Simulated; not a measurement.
**SrTl (Pm-3m)**

These are results of DFT PBEsol, scalar-relativistic, plane waves, PAW, not measurements.

Cutoff 420 eV; k points 10×10×10 on the computed 2-atom cell (Γ-centred); Gaussian smearing, width 0.10 eV; no spin polarisation.

The structure is relaxed at this level of theory with its symmetry kept. Whether it is the stable form of this composition wasn't checked.

```cif
data_structure
_symmetry_space_group_name_H-M 'Pm-3m'
_symmetry_Int_Tables_number 221
_cell_length_a 4.0214
_cell_length_b 4.0214
_cell_length_c 4.0214
_cell_angle_alpha 90.000
_cell_angle_beta 90.000
_cell_angle_gamma 90.000
_cell_volume 65.03
loop_
_atom_site_label
_atom_site_type_symbol
_atom_site_symmetry_multiplicity
_atom_site_Wyckoff_symbol
_atom_site_fract_x
_atom_site_fract_y
_atom_site_fract_z
_atom_site_occupancy
Sr1 Sr 1 a 0.00000 0.00000 0.00000 1
Tl1 Tl 1 b 0.50000 0.50000 0.50000 1
```

```json
{"Space group": "Pm-3m (No. 221)", "Volume per atom": "32.52 Å³", "Formation energy from the elements' standard states (uncorrected)": "-0.477 eV/atom", "Kohn–Sham band gap": "none (metal)", "Density of states at the Fermi level": "1.07 states/eV per cell", "Löwdin character within 0.5 eV of the Fermi level": "Tl 6p 79 %, unprojected 14 %", "Bulk modulus": "30 GPa", "Its pressure derivative": "4.8", "Bader charges (e)": "Sr (1 in the cell) 1.19, Tl (1 in the cell) -1.19"}
```

Spin-orbit coupling is left out, which matters for the bands of heavy elements.

Cost: 11 of the runs behind this needed 1.1 to 16 s of wall time each (median 3.2 s), on 1 to 4 threads of Arm Neoverse V1 or Arm Neoverse V2 (where recorded). Among them: PBEsol single point (8 runs), 2.7 to 16 s each on one thread; PBEsol cell relaxation, 16 s on one thread. This isn't a like-for-like benchmark. Some hosts were shared with other jobs. The program was a development build.
